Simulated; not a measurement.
The system is Ti3Sn.

```xyz
4
Lattice="0.0000 3.3052 3.3052 3.3052 0.0000 3.3052 3.3052 3.3052 0.0000" Properties=species:S:1:pos:R:3 pbc="T T T"
Sn    3.3052    3.3052    3.3052
Ti    0.0000    0.0000    0.0000
Ti    1.6526    1.6526    1.6526
Ti    4.9578    4.9578    4.9578
```

Measurements of this composition are mostly on another form, of space group No. 194.

- Program: an electronic-structure code
- Task: relaxation of cell and atoms
- Functional: PBEsol
- Dispersion: D3(BJ)-ATM
- Potentials or basis: built-in PAW
- Cutoff: 420 eV (not typed: the program's choice for these potentials)
- k mesh: 7 × 7 × 7
- Occupations: fermi-dirac, width 0.05 eV
- Spin: no spin polarisation

At the start: volume 18.05 Å³/atom.

How do energy, volume and symmetry change on relaxing?

It ends after 5 steps and the volume is 16.62 Å³/atom (-7.9 %); space group Fm-3m (No. 225, to 0.05 Å).

Step by step:
```csv
step,energy change (eV),largest force (eV/Å),volume (Å³)
1,0.0000,0.0000,72.21
2,-0.0533,0.0000,62.16
3,-0.1828,0.0000,67.03
4,-0.1850,0.0000,66.47
5,-0.1837,0.0000,66.47
```

Final structure:
```cif
data_structure
_symmetry_space_group_name_H-M 'P 1'
_symmetry_Int_Tables_number 1
_cell_length_a 4.5470
_cell_length_b 4.5470
_cell_length_c 4.5470
_cell_angle_alpha 60.000
_cell_angle_beta 60.000
_cell_angle_gamma 60.000
_cell_volume 66.47
loop_
_atom_site_label
_atom_site_type_symbol
_atom_site_fract_x
_atom_site_fract_y
_atom_site_fract_z
_atom_site_occupancy
Sn1 Sn 0.50000 0.50000 0.50000 1
Ti1 Ti 0.00000 0.00000 0.00000 1
Ti2 Ti 0.25000 0.25000 0.25000 1
Ti3 Ti 0.75000 0.75000 0.75000 1
```

Caveat: the plane-wave basis is chosen anew once the cell has moved, so the energies of steps on either side of that aren't comparable; pairwise dispersion overbinds metals, which lowers pressure and volume; the PAW data sets come from PBE, with cores solved anew for the run's functional, which leaves a small shift of forces and pressure.

Cost: the run behind this (4 atoms in its input) took 10 s of wall time on 2 threads of Arm Neoverse V2, with a peak memory of 0.38 GiB. The command was `dft run input.yaml --threads 2 --pin off --max-ram 5632MiB --backend cpu --events-out ev --progress --plain --runs-dir out`. The host was shared, so the time is rough. The program was a development build.
